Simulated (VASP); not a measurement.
# Bi₂Se₃: options of its dispersion term

Bi₂Se₃, R-3m (no. 166), 5 atoms in the cell. PBE with D2; PAW potentials Bi_d, Se (PBE set). VASP 6.6.1.

Wanted: energy within 2 meV/atom; pressure within 0.1 GPa.

POSCAR:
```
Bi2Se3
1.0
    2.0715000000      1.1959810826      9.5453333333
   -2.0715000000      1.1959810826      9.5453333333
    0.0000000000     -2.3919621653      9.5453333333
Bi Se
2 3
Direct
    0.5992000000      0.5992000000      0.5992000000
    0.4008000000      0.4008000000      0.4008000000
    0.7883000000      0.7883000000      0.7883000000
    0.2117000000      0.2117000000      0.2117000000
    0.0000000000      0.0000000000      0.0000000000
```

## Inputs of the D2 term

| Inputs of the D2 term | Energy less reference (meV/atom) | Pressure (GPa) | SCF iterations |
|---|---|---|---|
| default | 0.0 | -0.09 | 16 |
| VDW_RADIUS = 15 | 4.7 | -0.04 | 16 |
| VDW_RADIUS = 25 | 0.9 | -0.08 | 16 |
| VDW_RADIUS = 80 | -0.1 | -0.10 | 16 |
| VDW_S6 = 0.6 | 73.1 | 0.43 | 16 |
| VDW_D = 15.0 | -14.1 | 0.15 | 16 |
| VDW_D = 30.0 | 3.9 | -0.53 | 16 |

Chosen: default.

## The input

INCAR:
```
  PREC = Accurate
  ENCUT = 520
  EDIFF = 1E-7
  ISMEAR = 0
  SIGMA = 0.02
  LREAL = F
  LASPH = T
  ALGO = Normal
  NELM = 100
  ISIF = 2
  LWAVE = F
  LCHARG = F
  IVDW = 1
```

KPOINTS:
```
k-points
0
Gamma
  6 6 6
```

Commands:
```
cat potpaw_PBE.64/Bi_d/POTCAR potpaw_PBE.64/Se/POTCAR > POTCAR
mpirun -np 1 vasp_std > vasp.out
```

Limits: the k mesh, the cutoff and the smearing weren't tested, and some of these options change the model, not its accuracy.

The chosen input took VASP 6.6.1 455 s on 1 core (Intel Xeon 6975P-C (Granite Rapids)), a shared host.
